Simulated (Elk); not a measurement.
## Al: equation of state with PBEsol

**Experimental background.**

From “The interpretation of polycrystalline coherent inelastic neutron scattering from aluminium”, 2013, pmc:3831299, for a bulk crystal of Al: bulk modulus 76.9 GPa.

Crystal: Al.

```
Al
1.0
     0.00000    2.02481    2.02481
     2.02481    0.00000    2.02481
     2.02481    2.02481    0.00000
Al
1
Cartesian
  0.0000 0.0000 0.0000
```

```json
{"Program": "Elk 11.2.3 (patched build)", "Task": "equation of state", "Functional": "PBEsol", "Potentials or basis": "APW+lo converged", "rgkmax": "10", "k mesh": "11 × 11 × 11", "Occupations": "fermi-dirac, width 0.05 eV", "Spin": "no spin polarisation", "Local orbitals added to the species files": "[\"Al d\"]", "Muffin-tin radii": "Al 2.2 bohr", "gmaxvr": "20", "lmaxapw": "10", "lmaxo": "8", "nrmtscf": "1.5", "nxlo": "2", "lorbcnd": "yes", "nempty": "8", "epspot": "1e-06", "epsengy": "1e-05", "maxscl": "120", "tforce": "yes"}
```

* Equilibrium volume: 16.20 Å³/atom
* Bulk modulus: 83 GPa
* Pressure derivative of the bulk modulus: 4.4

Energy against volume, from the lowest point:
| volume (Å³/atom) | energy (meV/atom) |
| --- | --- |
| 15.607 | 6.04 |
| 15.939 | 1.09 |
| 16.271 | 0.00 |
| 16.603 | 2.36 |
| 16.935 | 7.82 |
| 17.267 | 16.04 |
| 17.599 | 26.73 |

All runs of the series together: 82 s on 2 threads of Arm Neoverse V1, on a shared host.

Measured bulk modulus of Al: 76.9 GPa (quoted in “The interpretation of polycrystalline coherent inelastic neutron scattering from aluminium”, 2013, pmc:3831299). This calculation gives 83 GPa (+8.0 %). The fit is for a static lattice scaled at fixed shape and fixed fractional positions. The cell as given is a measured one (16.60 Å³/atom); PBEsol puts the equilibrium volume -2.4 % from it, thermal expansion not counted.
